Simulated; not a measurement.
# Property card for NiCl2

Level of theory: DFT PBE+D3(BJ), scalar-relativistic, plane waves, PAW.

Cutoff 420 eV; k points 9×9×9 on the computed 3-atom cell (Γ-centred); Gaussian smearing, width 0.02 eV; collinear spin from starting moments 1.62 0.23 0.23 μB.

The structure is relaxed at this level of theory with its symmetry kept. Whether it is the stable form of this composition wasn't checked.

The structure is trigonal, space group R-3m (No. 166). Conventional cell: a = 3.452 Å, b = 3.452 Å, c = 17.191 Å, α = 90.00°, β = 90.00°, γ = 120.00°. Ni (site symmetry -3m) has 6 Cl at 2.39 Å as nearest neighbours. Around Cl (site symmetry 3m) lie 3 Ni at 2.39 Å.

```
Volume per atom                                             : 19.71 Å³
Kohn–Sham band gap                                          : 1.05 eV
Löwdin character of the top 1 eV of the valence band        : Ni 3d 71 %, Cl 3p 28 %
Löwdin character of the lowest 1 eV of the conduction band  : Ni 3d 70 %, Cl 3p 28 % (semilocal functionals without a Hubbard U place empty 3d levels too low)
Bader charges (e)                                           : Ni (1 in the cell) 0.97, Cl (2 in the cell) -0.49
Total moment                                                : 2.00 μB per cell
Site moments (μB; atoms counted from 1 over the whole cell) : Ni (atom 1) 1.47, Cl (atom 2) 0.21, Cl (atom 3) 0.21
```

The cell holds one magnetic atom, so it can only be ferromagnetic; an antiferromagnetic order may lie lower.

Only this magnetic start was tried.

A run of the calculation behind this (3 atoms in its input, 2 SCF iterations) needed 54 s (wall time) on one thread of Arm Neoverse V1. Command: `dft run input.yaml --threads 1 --pin off --max-ram 2560MiB --backend cpu --events-out ev --progress --plain --runs-dir out`. The host was shared, so the time is rough. The program was a development build.
